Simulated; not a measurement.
Relax this structure to zero stress and force, keeping its symmetry:

```cif
data_structure
_symmetry_space_group_name_H-M 'P 1'
_symmetry_Int_Tables_number 1
_cell_length_a 7.0901
_cell_length_b 7.0901
_cell_length_c 7.0901
_cell_angle_alpha 28.940
_cell_angle_beta 28.940
_cell_angle_gamma 28.940
_cell_volume 73.81
loop_
_atom_site_label
_atom_site_type_symbol
_atom_site_fract_x
_atom_site_fract_y
_atom_site_fract_z
_atom_site_occupancy
Cr1 Cr 0.00078 0.00078 0.00078 1
Ag1 Ag 0.15418 0.15418 0.15418 1
S1 S 0.27338 0.27338 0.27338 1
S2 S 0.73306 0.73306 0.73306 1
```

Theory: DFT PBEsol, scalar-relativistic, plane waves, PAW.

Cutoff 420 eV; k points 12×12×12 on the computed 4-atom cell (Γ-centred); Gaussian smearing, width 0.02 eV; collinear spin from starting moments 2.94 0 0 0 μB.

**Question.** What does it relax to?

**Answer.** The volume drops by 1.02 Å³/atom to 17.43 Å³/atom, and the energy falls by 15.8 meV/atom. The cell ends with a moment of 3.00 μB (only this magnetic start was tried). Final structure:
```
CELL_PARAMETERS angstrom
1.73813 1.00351 6.66358
-1.73813 1.00351 6.66358
0.00000 -2.00702 6.66358
ATOMIC_POSITIONS crystal
Cr 0.00098 0.00098 0.00098
Ag 0.15354 0.15354 0.15354
S 0.27280 0.27280 0.27280
S 0.73409 0.73409 0.73409
```

The cell holds one magnetic atom, so it can only be ferromagnetic; an antiferromagnetic order may lie lower.

Cost: 1 run of about 6.5 core-minutes, on Intel Xeon Platinum 8259CL (Skylake/Cascade Lake) (shared hosts).